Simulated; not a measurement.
AsP:

```xyz
2
Lattice="1.8426 1.0638 3.3263 -1.8426 1.0638 3.3263 0.0000 -2.1277 3.3263" Properties=species:S:1:pos:R:3 pbc="T T T"
As    0.0000    0.0000    7.7089
P     0.0000    0.0000    2.2700
```

The cell comes from a database or a generator and needn't be the stable form of this composition.

```yaml
Program: an electronic-structure code
Task: relaxation of cell and atoms
Functional: r2SCAN
Dispersion: D4
Potentials_or_basis: built-in PAW
Cutoff: "500 eV (not typed: the program's choice for these potentials)"
k_mesh: 9 × 9 × 9
Occupations: fermi-dirac, width 0.05 eV
Spin: no spin polarisation
```

At the start: volume 19.56 Å³/atom.

Question: Where does the relaxation end?

Answer: It ends after 6 steps and the volume is 19.03 Å³/atom (-2.7 %); space group R3m (No. 160, to 0.05 Å).

Step by step:
```csv
step,energy change (eV),largest force (eV/Å),volume (Å³)
1,0.0000,0.2661,39.12
2,-0.0146,0.1905,37.58
3,-0.0173,0.0308,37.89
4,-0.0174,0.0020,37.98
5,-0.0175,0.0023,38.06
6,-0.0174,0.0024,38.06
```

Final structure:
```cif
data_structure
_symmetry_space_group_name_H-M 'P 1'
_symmetry_Int_Tables_number 1
_cell_length_a 3.9454
_cell_length_b 3.9454
_cell_length_c 3.9454
_cell_angle_alpha 54.695
_cell_angle_beta 54.695
_cell_angle_gamma 54.695
_cell_volume 38.06
loop_
_atom_site_label
_atom_site_type_symbol
_atom_site_fract_x
_atom_site_fract_y
_atom_site_fract_z
_atom_site_occupancy
As1 As 0.77353 0.77353 0.77353 1
P1 P 0.22647 0.22647 0.22647 1
```

Caveat: the plane-wave basis is chosen anew once the cell has moved, so the energies of steps on either side of that aren't comparable; pairwise dispersion overbinds metals, which lowers pressure and volume; the PAW data sets come from PBE, with cores solved anew for the run's functional, which leaves a small shift of forces and pressure.

Time and hardware: the r2SCAN+D4 cell relaxation behind this (2 atoms in its input) needed 33 s on 2 threads of Arm Neoverse V2, with a peak memory of 0.5 GiB. Command: `dft run input.yaml --threads 2 --pin off --max-ram 5632MiB --backend cpu --events-out ev --progress --plain --runs-dir out`. The host was shared, and the program was a development build.
